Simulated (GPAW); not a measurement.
# TbCd (Pm-3m) in GPAW: equation of state

Aim: energy against volume of TbCd in PBE, for its equilibrium volume and stiffness.

Everything below comes from runs of GPAW 26.7.0. Logs are shortened: lines on timing, memory, paths and dates and some standing lists are left out, and cuts for length are marked. The log counts tension as positive stress, the text compression.

**1. The structure**

The structure is cubic, space group Pm-3m (No. 221). The conventional cell has a = 3.734 Å, b = 3.734 Å, c = 3.734 Å, α = 90.00°, β = 90.00°, γ = 90.00°. Around Tb (site symmetry m-3m) lie 8 Cd at 3.23 Å. Cd (site symmetry m-3m) is surrounded by 8 Tb at 3.23 Å.

**2. Equation of state, PBE, collinear spin, ferromagnetic start**

File run.py:

```python
from ase.eos import EquationOfState
from ase.io import Trajectory, read
from ase.units import GPa
from gpaw import GPAW, PW

atoms = read('TbCd.xyz')
atoms.set_initial_magnetic_moments([6.0, 0.0])

traj = Trajectory('eos.traj', 'w')
volumes, energies = [], []
for x in [0.94, 0.96, 0.98, 1.0, 1.02, 1.04, 1.06]:
    a = atoms.copy()
    a.set_cell(atoms.cell * x**(1 / 3), scale_atoms=True)
    calc = GPAW(mode=PW(800),
                xc='PBE',
                kpts={'size': (7, 7, 7), 'gamma': True},
                occupations={'name': 'fermi-dirac', 'width': 0.05},
                nbands=30,
                convergence={'density': 1e-05, 'energy': 1e-05},
                maxiter=150,
                txt=f'eos-{x:.2f}.txt')
    a.calc = calc
    energies.append(a.get_potential_energy(force_consistent=True))
    volumes.append(a.get_volume())
    p = -a.get_stress()[:3].mean() / GPa
    calc.write(f'eos-{x:.2f}.gpw')
    traj.write(a)
    print(f'{x:.2f} {volumes[-1]:10.4f} A^3 {energies[-1]:14.6f} eV {p:9.3f} GPa', flush=True)

v0, e0, B = EquationOfState(volumes, energies, eos='birchmurnaghan').fit()
print(f'V0 = {v0:.4f} A^3, E0 = {e0:.6f} eV, B0 = {B / GPa:.2f} GPa')
```

File TbCd.xyz:

```xyz
2
Lattice="3.7340000000 0.0000000000 0.0000000000 0.0000000000 3.7340000000 0.0000000000 0.0000000000 0.0000000000 3.7340000000" Properties=species:S:1:pos:R:3 pbc="T T T"
Tb     0.0000000000      0.0000000000      0.0000000000
Cd     1.8670000000      1.8670000000      1.8670000000
```

Potentials or basis: GPAW PAW data sets (gpaw-data 1.2.1), pw.

Started as:

```sh
$ OMP_NUM_THREADS=1 python run.py
```

The program printed:

```text
__  _  _
 | _ |_)|_||  |
 |__||  | ||/\| - 26.7.0

Input parameters:
  mode=PW(ecut=800.0),
  convergence={'density': 1e-05, 'energy': 1e-05},
  kpts=MonkhorstPack(size=(7, 7, 7), gamma=True),
  maxiter=150,
  nbands=30,
  occupations=Occupations(name='fermi-dirac', width=0.05),
  xc=XC(name='PBE')

Diagonalizing LCAO Hamiltonian
Converting LCAO to pw mode
   .--------.
  /|        |
 * |        |
 | |   Cd   |
 | .--------.
 |/        /
 Tb-------*

Atoms  # Å, Bohr magnetons
|   | symbol |        x |        y |        z |    initial magnetic moments |
|---|--------|----------|----------|----------|-----------------------------|
| 0 |     Tb | 0.000000 | 0.000000 | 0.000000 | ( 0.0000,  0.0000,  6.0000) |
| 1 |     Cd | 1.828887 | 1.828887 | 1.828887 | ( 0.0000,  0.0000,  0.0000) |

Unit cell  # Å
| periodic |        x |        y |        z |  lengths |    angles |
|----------|----------|----------|----------|----------|-----------|
|      yes | 3.657775 | 0.000000 | 0.000000 | 3.657775 | 90.000000 |
|      yes | 0.000000 | 3.657775 | 0.000000 | 3.657775 | 90.000000 |
|      yes | 0.000000 | 0.000000 | 3.657775 | 3.657775 | 90.000000 |

Number of symmetries: 48
Symmetry operations  # r_c * U_cc + t_c -> r_c
|    | kind |            matrix            |
|----|------|------------------------------|
|  0 |  E   |  1, 0, 0,  0, 1, 0,  0, 0, 1 |
|  1 |  σ   |  1, 0, 0,  0, 1, 0,  0, 0,-1 |
|  2 |  σ   |  1, 0, 0,  0, 0, 1,  0, 1, 0 |
|  3 |  C4  |  1, 0, 0,  0, 0, 1,  0,-1, 0 |
|  4 |  C4  |  1, 0, 0,  0, 0,-1,  0, 1, 0 |
|  5 |  σ   |  1, 0, 0,  0, 0,-1,  0,-1, 0 |
|  6 |  σ   |  1, 0, 0,  0,-1, 0,  0, 0, 1 |
|  7 |  C2  |  1, 0, 0,  0,-1, 0,  0, 0,-1 |
|  8 |  σ   |  0, 1, 0,  1, 0, 0,  0, 0, 1 |
|  9 |  C2  |  0, 1, 0,  1, 0, 0,  0, 0,-1 |
| 10 |  C3  |  0, 1, 0,  0, 0, 1,  1, 0, 0 |
| 11 |  S6  |  0, 1, 0,  0, 0, 1, -1, 0, 0 |
| 12 |  S6  |  0, 1, 0,  0, 0,-1,  1, 0, 0 |
| 13 |  C3  |  0, 1, 0,  0, 0,-1, -1, 0, 0 |
| 14 |  C4  |  0, 1, 0, -1, 0, 0,  0, 0, 1 |
| 15 |  S4  |  0, 1, 0, -1, 0, 0,  0, 0,-1 |
| 16 |  C3  |  0, 0, 1,  1, 0, 0,  0, 1, 0 |
| 17 |  S6  |  0, 0, 1,  1, 0, 0,  0,-1, 0 |
| 18 |  σ   |  0, 0, 1,  0, 1, 0,  1, 0, 0 |
| 19 |  C4  |  0, 0, 1,  0, 1, 0, -1, 0, 0 |
| 20 |  C2  |  0, 0, 1,  0,-1, 0,  1, 0, 0 |
| 21 |  S4  |  0, 0, 1,  0,-1, 0, -1, 0, 0 |
| 22 |  S6  |  0, 0, 1, -1, 0, 0,  0, 1, 0 |
| 23 |  C3  |  0, 0, 1, -1, 0, 0,  0,-1, 0 |
| 24 |  S6  |  0, 0,-1,  1, 0, 0,  0, 1, 0 |
| 25 |  C3  |  0, 0,-1,  1, 0, 0,  0,-1, 0 |
| 26 |  C4  |  0, 0,-1,  0, 1, 0,  1, 0, 0 |
| 27 |  σ   |  0, 0,-1,  0, 1, 0, -1, 0, 0 |
| 28 |  S4  |  0, 0,-1,  0,-1, 0,  1, 0, 0 |
| 29 |  C2  |  0, 0,-1,  0,-1, 0, -1, 0, 0 |
| 30 |  C3  |  0, 0,-1, -1, 0, 0,  0, 1, 0 |
| 31 |  S6  |  0, 0,-1, -1, 0, 0,  0,-1, 0 |
| 32 |  C4  |  0,-1, 0,  1, 0, 0,  0, 0, 1 |
| 33 |  S4  |  0,-1, 0,  1, 0, 0,  0, 0,-1 |
| 34 |  S6  |  0,-1, 0,  0, 0, 1,  1, 0, 0 |
| 35 |  C3  |  0,-1, 0,  0, 0, 1, -1, 0, 0 |
| 36 |  C3  |  0,-1, 0,  0, 0,-1,  1, 0, 0 |
| 37 |  S6  |  0,-1, 0,  0, 0,-1, -1, 0, 0 |
| 38 |  σ   |  0,-1, 0, -1, 0, 0,  0, 0, 1 |
| 39 |  C2  |  0,-1, 0, -1, 0, 0,  0, 0,-1 |
| 40 |  σ   | -1, 0, 0,  0, 1, 0,  0, 0, 1 |
| 41 |  C2  | -1, 0, 0,  0, 1, 0,  0, 0,-1 |
| 42 |  C2  | -1, 0, 0,  0, 0, 1,  0, 1, 0 |
| 43 |  S4  | -1, 0, 0,  0, 0, 1,  0,-1, 0 |
| 44 |  S4  | -1, 0, 0,  0, 0,-1,  0, 1, 0 |
| 45 |  C2  | -1, 0, 0,  0, 0,-1,  0,-1, 0 |
| 46 |  C2  | -1, 0, 0,  0,-1, 0,  0, 0, 1 |
| 47 |  i   | -1, 0, 0,  0,-1, 0,  0, 0,-1 |

BZ-sampling:
  Number of BZ points: 343
  Number of IBZ points: 20

  Monkhorst-Pack size: [7, 7, 7]
  Monkhorst-Pack shift: [0, 0, 0]

K-points  # in reciprocal-cell coordinates
|     |                                coordinates |     weight |
|-----|--------------------------------------------|------------|
|   0 | (  0.00000000,   0.00000000,   0.00000000) | 0.00291545 |
|   1 | (  0.14285714,   0.00000000,   0.00000000) | 0.01749271 |
|   2 | (  0.14285714,   0.14285714,   0.00000000) | 0.03498542 |
|   3 | (  0.14285714,   0.14285714,   0.14285714) | 0.02332362 |
|   4 | (  0.28571429,   0.00000000,   0.00000000) | 0.01749271 |
|   5 | (  0.28571429,   0.14285714,   0.00000000) | 0.06997085 |
|   6 | (  0.28571429,   0.14285714,   0.14285714) | 0.06997085 |
|   7 | (  0.28571429,   0.28571429,   0.00000000) | 0.03498542 |
|   8 | (  0.28571429,   0.28571429,   0.14285714) | 0.06997085 |
|   9 | (  0.28571429,   0.28571429,   0.28571429) | 0.02332362 |
| ... |                                            |            |
|  19 | (  0.42857143,   0.42857143,   0.42857143) | 0.02332362 |

Plane wave coefficients: 2529
Cutoff: 800.0 eV

Spin-components: 2 (collinear spins)
Bands:           30
Projectors:      14
Spin-degeneracy: 1
Datatype:        complex128

Density:
  Valence electrons: 31.0
  Components: 2
  Grid points: [24 24 24]
  Charge: 0.0  # |e|

Potential:
  Grid points: [24 24 24]

species:
  Tb:
    name:    Terbium
    Z:       65.0
    valence: 19
    core:    46
    charge:  0.0  # [|e|]
    compensation charges:
      type: gauss
      rc: 0.35  # [Å]
      lmax: 2
    cutoffs:
      filter: 1.17  # [Å]
      core: 1.82  # [Å]
    projectors
    | kind |    occ | energy [eV] | rcut [Å] |
    |------|--------|-------------|----------|
    |   5s |  2.000 |     -47.485 |    1.164 |
    |   6s |  2.000 |      -3.705 |    1.164 |
    |   5p |  6.000 |     -24.831 |    1.164 |
    |   6p |  0.000 |      -1.172 |    1.164 |
    |   5d |  0.000 |      -1.301 |    1.164 |
    |   4f |  9.000 |      -3.024 |    1.164 |
    |    d |        |      25.911 |    1.164 |
    |    f |        |      24.187 |    1.164 |

    Using partial waves for Tb as LCAO basis

  Cd:
    name:    Cadmium
    Z:       48.0
    valence: 12
    core:    36
    charge:  0.0  # [|e|]
    compensation charges:
      type: gauss
      rc: 0.38  # [Å]
      lmax: 2
    cutoffs:
      filter: 2.12  # [Å]
      core: 2.62  # [Å]
    projectors
    | kind |    occ | energy [eV] | rcut [Å] |
    |------|--------|-------------|----------|
    |   5s |  2.000 |      -5.655 |    1.191 |
    |   5p |  0.000 |      -1.186 |    1.228 |
    |   4d | 10.000 |     -11.739 |    1.164 |
    |    s |        |      21.556 |    1.191 |
    |    p |        |      26.026 |    1.228 |
    |    d |        |      15.473 |    1.164 |

    Using partial waves for Cd as LCAO basis

Reference energy: -470788.364953  # eV

eigensolver:
  PPCG
  Converge bands: occupied
  niter=2

density mixing:
  MSR1-Mixer
  Pratt-step length: 0.05
  Maximum mixing coefficient: 0.75
  Old densities: 10
  SVD Regularization: 0.005
  Good broyden scale: 1.0
  Trust region scale: 1.0
  Backstep threshold: 4.0
  History deletion threshold: 6.0
  Fourier metric: weight=20.0, sigma=0.015

occupation numbers:
  Fermi-Dirac:
    width: 0.0500  # eV

poisson solver:
  ecut: 6400.0  # eV

xc functional:
  name: PBE with 2 nearest neighbor stencil

convergence criteria:
- Maximum integral of absolute [dens]ity change: 1e-05 electrons / valence electron
- Maximum [total energy] change in last 3 cyles: 1e-05 eV / valence electron
- Maximum integral of absolute [eigenst]ate change: 4e-08 eV^2 / valence electron
maximum number of iterations: 150

SCF iterations
|iter     | |      energy | eigst |  dens |  magmom |
|---------|-|-------------|-------|-------|---------|
|iter:   1| |  -17.809167 | -0.00 |       |  +5.8317|
|iter:   2| |   -9.225560 | -1.02 | -0.48 |  +5.6596|
|iter:   3| |   -9.156754 | -2.90 | -1.23 |  +5.6676|
|iter:   4| |   -9.347613 | -1.73 | -1.17 |  +5.8659|
|iter:   5| |   -8.945991 | -2.46 | -1.10 |  +5.8687|
|iter:   6| |   -8.962489 | -3.56 | -1.55 |  +5.9238|
|iter:   7| |   -8.962899 | -2.89 | -1.56 |  +6.0261|
|iter:   8| |   -8.965550 | -3.82 | -1.91 |  +6.0672|
|iter:   9| |   -8.964017 | -5.11 | -2.43 |  +6.0758|
|iter:  10| |   -8.964692 | -5.94 | -2.87 |  +6.0774|
|iter:  11| |   -8.964655 | -6.09 | -2.91 |  +6.0819|
|iter:  12| |   -8.964713c| -6.31 | -3.15 |  +6.0866|
|iter:  13| |   -8.964731c| -6.51 | -3.34 |  +6.0903|
|iter:  14| |   -8.964743c| -6.81 | -3.61 |  +6.0929|
|iter:  15| |   -8.964812c| -6.77 | -4.10 |  +6.0960|
|iter:  16| |   -8.964823c| -8.18c| -4.69 |  +6.0965|
|iter:  17| |   -8.964836c| -7.93c| -4.90 |  +6.0969|
|iter:  18| |   -8.964835c| -8.93c| -5.45c|  +6.0969|

Converged in 18 steps
Energy contributions relative to reference atoms: (reference = -470788.364953)

Energy contributions:
  Kinetic:         -48.843737
  Coulomb:          44.954583
  Zero:              1.631273
  External:          0.000000
  Xc:               -6.644797
  Entropy:          -0.124315
  Spinorbit:         0.000000
  ----------------------------
  Free energy:      -9.026993
  Extrapolated:     -8.964835

dipole moment: (-19.833860, -19.833860, -19.833860)  # |e|*Ang

Total magnetic moment: (0.000000, 0.000000, 6.096912)

Local magnetic moments
|        x |        y |        z |
|----------|----------|----------|
| 0.000000 | 0.000000 | 5.772739 |  # Tb   0
| 0.000000 | 0.000000 | 0.006973 |  # Cd   1

Fermi level: 9.203
Eigenvalues  # (at kpt = [0.000, 0.000, 0.000])
| band index |      eig [eV] | occ [0-1] |      eig [eV] | occ [0-1] |
|------------|---------------|-----------|---------------|-----------|
|          0 |       -37.042 |     1.000 |       -34.432 |     1.000 |
|        ... |               |           |               |           |
|          7 |         0.698 |     1.000 |         0.702 |     1.000 |
|          8 |         0.698 |     1.000 |         0.702 |     1.000 |
|          9 |         2.032 |     1.000 |         2.311 |     1.000 |
|         10 |         4.912 |     1.000 |         9.277 |     0.186 |
|         11 |         4.912 |     1.000 |         9.277 |     0.186 |
|         12 |         4.912 |     1.000 |         9.277 |     0.186 |
|         13 |         4.961 |     1.000 |         9.277 |     0.185 |
|         14 |         4.961 |     1.000 |         9.277 |     0.185 |
|         15 |         4.961 |     1.000 |         9.277 |     0.185 |
|         16 |         5.074 |     1.000 |         9.337 |     0.064 |
|         17 |         9.163 |     0.690 |         9.899 |     0.000 |
|         18 |         9.163 |     0.690 |         9.899 |     0.000 |
|         19 |        13.626 |     0.000 |        14.481 |     0.000 |
|         20 |        13.626 |     0.000 |        14.481 |     0.000 |
|         21 |        13.626 |     0.000 |        14.481 |     0.000 |
|        ... |               |           |               |           |
|         29 |        22.359 |     0.000 |        22.793 |     0.000 |

No gap
No difference between direct/indirect transitions

Stress tensor  # eV/Ang^3
|         x |         y |         z |
|-----------|-----------|-----------|
| -0.038580 |  0.000000 |  0.000000 |
|  0.000000 | -0.038580 |  0.000000 |
|  0.000000 |  0.000000 | -0.038580 |

# Writing to eos-0.94.gpw (mode='')
```

Run time: 9.9 min. Hardware: 1 thread of Arm Neoverse V2, shared host; peak memory 0.43 GiB.

Results:

| Quantity | Value |
| --- | --- |
| Equilibrium volume | 27.25 Å³/atom |
| Bulk modulus | 46 GPa |
| Pressure derivative of the bulk modulus | 4.2 |

Energy against volume, from the lowest point:
| volume (Å³/atom) | energy (meV/atom) |
| --- | --- |
| 24.469 | 48.93 |
| 24.990 | 31.09 |
| 25.511 | 17.67 |
| 26.031 | 8.27 |
| 26.552 | 2.50 |
| 27.072 | 0.00 |
| 27.593 | 0.44 |

Caveat: one-centre terms of the f shell are cut off; the magnetic or orbital state may not be the lowest; spin-orbit coupling is left out, which moves the levels of the heavy elements; without U or exact exchange the f levels are misplaced, which can close gaps and shift moments and volumes.
